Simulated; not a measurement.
## ZnSnO3: structures and electrostatics

The calculation used DFT PBE, scalar-relativistic, plane waves, PAW. Settings: cutoff 420 eV, Γ-centred meshes no coarser than 0.19 Å⁻¹ for metals and 0.3 Å⁻¹ for insulators (2π included), Gaussian smearing.

These are static lattice energies at zero pressure. The comparison covers the computed candidates alone. For metals, differences of a few meV/atom aren't resolved.  Against the elements the lowest lies at -1.49 eV/atom.

3 of the 4 relaxed structures, chosen for unlike contacts. Contacts of a pair count up to 1.25 times its shortest distance.

| cell | type or group | contacts | shortest Zn–O (Å) | V (Å³/atom) | gap on mesh (eV) |
| --- | --- | --- | --- | --- | --- |
| A | calcite | Zn: 8 Sn + 6 O; Sn: 8 Zn + 3 O; O: 2 Zn + 1 Sn | 2.11 | 12.01 | 0.00 |
| B | R-3 | Zn: 4 Zn + 7 Sn + 6 O; Sn: 7 Zn + 3 Sn + 6 O; O: 2 Zn + 2 Sn | 2.05 | 11.89 | 1.35 |
| C | R3c | Zn: 7 Sn + 6 O; Sn: 7 Zn + 6 O; O: 2 Zn + 2 Sn | 2.02 | 11.71 | 1.10 |

Ewald sums with the formal charges Zn +2, Sn +4, O -2 on these cells give, over the lowest: C 0.00, B 0.42, A 1.06 eV/atom.

Question: Does density functional theory give the same order, and if not, why?

Answer: It gives C (R3c) 0, B (R-3) 13, A (calcite) 256 meV/atom. Both put C first. The point charges spread the structures over 1.06 eV/atom, the full calculation over 0.26: what the model leaves out cancels most of the difference.

Timing: 12 of the runs behind this (inputs of 2 to 10 atoms) needed 6.6 s to 5.6 min of wall time each (median 71 s), on 1 to 4 threads of various Arm Neoverse and Intel Xeon processors (where recorded). Some hosts were shared with other jobs. The program was a development build.
